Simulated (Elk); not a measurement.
# Doping Al₂Os through the nuclear charge of Os

Fractional nuclear charges stand for the mean of neighbouring elements (the virtual-crystal approximation); no such atom exists.

The cell is held:

```
cell (Å)
  -1.5777 1.5777 4.1513
  1.5777 -1.5777 4.1513
  1.5777 1.5777 -4.1513
atom  nuclear charge  fractional position
  1  13.00  0.3387 0.3387 0.0000
  2  13.00  0.6613 0.6613 0.0000
  3  76.00  0.0000 0.0000 0.0000
```

The cell is Materials Project entry mp-7188, used as a structure alone.

Level of theory: DFT with LDA, scalar-relativistic, in Elk 11.2.3 (with local patches); a Γ-centred 14×14×14 k mesh, Fermi–Dirac smearing of 0.054 eV, R·Kmax = 7.5, lmax = 8, sphere radii Al 2.05, Os 2.61 bohr, no spin polarisation. all-electron APW+lo with Dirac cores.

Spin–orbit coupling is left out of the bands (the Dirac cores keep it), which matters for the heavy atoms. Elk's basis wasn't converged run by run; on seven test crystals its gaps without spin–orbit coupling lay within 0.04 eV of a second all-electron code.

Atom 3 changes charge, and the electrons follow. A fractional atom takes the basis of the next heavier element. The Al 2s level counts as depth below the Fermi level (valence top where gapped). N(EF) comes from the interpolated density of states, gaps from the mesh and a band path.

```json
{"charges": "76.00 (Os)", "gap (eV)": "0.29", "N(EF), interpolated DOS (states/eV/atom)": "0", "sphere electrons − Z, atom 3": "?", "interstitial electrons": "4.874", "Al 2s (eV)": "101.97"}
{"charges": "76.20 (Os–Ir)", "gap (eV)": "0.00", "N(EF), interpolated DOS (states/eV/atom)": "0.34", "sphere electrons − Z, atom 3": "-1.034", "interstitial electrons": "4.851", "Al 2s (eV)": "102.44"}
{"charges": "76.49 (Os–Ir)", "gap (eV)": "0.00", "N(EF), interpolated DOS (states/eV/atom)": "0.49", "sphere electrons − Z, atom 3": "-0.982", "interstitial electrons": "4.814", "Al 2s (eV)": "102.53"}
{"charges": "host + 0.49 e on a uniform background", "gap (eV)": "0.00", "N(EF), interpolated DOS (states/eV/atom)": "0.46", "sphere electrons − Z, atom 3": "-0.895", "interstitial electrons": "5.075", "Al 2s (eV)": "103.09"}
```

Task: What belongs in the row "76.00 (Os)", column "sphere electrons − Z, atom 3"?

Result: -1.067.

Timing: 4 timed runs behind this (inputs of 3 atoms) needed 2.5 to 2.6 min of wall time each, on one thread of Arm Neoverse V1. Launch command: `OMP_NUM_THREADS=1 elk`. The machines were shared with other jobs.
